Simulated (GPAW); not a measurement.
**MnPd: phonons with PBE**

MnPd:

```
CELL_PARAMETERS angstrom
3.11013 0.00000 0.00000
0.00000 3.11013 0.00000
0.00000 0.00000 3.11013
ATOMIC_POSITIONS crystal
Pd 0.50000 0.50000 0.50000
Mn 0.00000 0.00000 0.00000
```

The cell comes from a database or a generator and needn't be the stable form of this composition.

- Program: GPAW 26.7.0
- Task: phonons
- Functional: PBE
- Potentials or basis: GPAW PAW data sets (gpaw-data 1.2.1)
- Cutoff: 510 eV
- Basis: pw
- k mesh: 6 × 6 × 6
- Occupations: fermi-dirac, width 0.05 eV
- Spin: collinear spin, ferromagnetic start
- Starting moments: [0.0, 4.0] μB
- Maxiter: 150
- Convergence: density=1e-06 eigenstates=1e-09
- Supercell: 1 × 1 × 1
- Supercell k mesh: 6 × 6 × 6
- Displacement: 0.02
- Relaxed first: cell
- Ecut relax: 600

```
Relaxed volume                         : 15.26 Å³/atom
Relaxed cell                           : a = 3.125 Å, b = 3.125 Å, c = 3.125 Å, α = 90.00°, β = 90.00°, γ = 90.00°
Space group after relaxing (to 0.05 Å) : Pm-3m (No. 221)
Pressure after relaxing                : 0.0 GPa
Band gap on the k mesh                 : none (metal or under the smearing width)
Net moment                             : 4.39 μB per cell
Site moments                           : Pd +0.33; Mn +3.85 μB
Highest phonon frequency at Γ          : 193 cm⁻¹
```

Final structure:
```yaml
crystal:
  lattice:
    - [3.12542, 0.00000, 0.00000]
    - [0.00000, 3.12542, 0.00000]
    - [0.00000, 0.00000, 3.12542]
  atoms:
    - { symbol: Pd, position: [0.50000, 0.50000, 0.50000] }
    - { symbol: Mn, position: [0.00000, 0.00000, 0.00000] }
```

Levels at points of the mesh, in eV from the Fermi level:
Spin up:
| k point | band 14 | band 15 | band 16 | band 17 | band 18 | band 19 | band 20 | band 21 | band 22 | band 23 |
| --- | --- | --- | --- | --- | --- | --- | --- | --- | --- | --- |
| (0.00, 0.00, 0.00) | -1.61 | -1.61 | -0.63 | -0.63 | -0.63 | 7.74 | 7.74 | 7.74 | 14.20 | 14.20 |
| (0.50, 0.00, 0.00) | -2.30 | -2.30 | -2.01 | -1.77 | -0.60 | -0.17 | 13.66 | 14.41 | 14.41 | 14.46 |
| (0.50, 0.50, 0.00) | -1.46 | -1.40 | -0.36 | -0.36 | 0.11 | 0.11 | 5.75 | 6.04 | 14.58 | 14.58 |
| (0.50, 0.50, 0.50) | -1.43 | -1.43 | -1.36 | -1.36 | 6.85 | 7.20 | 7.20 | 7.20 | 7.68 | 7.68 |
Spin down:
```csv
k point,band 10,band 11,band 12,band 13,band 14,band 15,band 16,band 17
"(0.00, 0.00, 0.00)",-4.33,-2.16,-2.16,-2.16,1.40,1.40,2.48,2.48
"(0.50, 0.00, 0.00)",-3.20,-2.64,-2.64,-1.80,0.16,0.33,1.10,1.10
"(0.50, 0.50, 0.00)",-3.08,-3.08,-1.09,0.24,0.53,0.53,1.73,2.57
"(0.50, 0.50, 0.50)",-3.96,-1.04,-1.04,-0.62,-0.62,-0.62,2.75,2.75
```

Phonon frequencies in cm⁻¹ (negative: imaginary):
```tsv
q point	frequencies
(0.000, 0.000, 0.000)	0 0 0 193 193 193
```

Run time: 6.3 min on 1 thread of AMD EPYC 7571, with other jobs on the host, peak memory 0.3 GiB.

Caveat: the cutoff is short for stress and forces, so pressures can be off by a GPa or more.
